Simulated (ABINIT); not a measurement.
**YN in ABINIT: convergence with nband**

YN:

```
Y N
1.0
     0.00000    2.43850    2.43850
     2.43850    0.00000    2.43850
     2.43850    2.43850    0.00000
Y N
1 1
Direct
  0.00000 0.00000 0.00000
  0.50000 0.50000 0.50000
```

* Program: ABINIT 10.8.3 (patched build)
* Task: single point
* Functional: PBE
* Potentials or basis: JTH PAW PBE v2.0
* Cutoff: 707 eV
* k mesh: 9 × 9 × 9
* Occupations: cold (ABINIT), width 0.05 eV
* Spin: no spin polarisation

These are the settings of the first run; the series varies nband, with any setting tied to it.

Hardware: 1 thread of Arm Neoverse V1, on a shared host.

| nband | energy less the tightest run (meV/atom) | SCF cycles | CPU time (s) | peak memory (GiB) |
| --- | --- | --- | --- | --- |
| 9 | 0.00 | 11 | 14 | 0.11 |
| 10 | 0.00 | 13 | 17 | 0.11 |
| 11 | 0.00 | 13 | 19 | 0.11 |
| 12 | 0.00 | 12 | 20 | 0.12 |
| 13 | 0.00 | 13 | 22 | 0.12 |
| 16 | 0.00 | 12 | 24 | 0.12 |
| 22 | 0.00 | 12 | 33 | 0.12 |

Against the tightest run, the energy stays within 1 meV/atom from 9 on. The tightest run that finished is the yardstick and may itself not be fully converged.
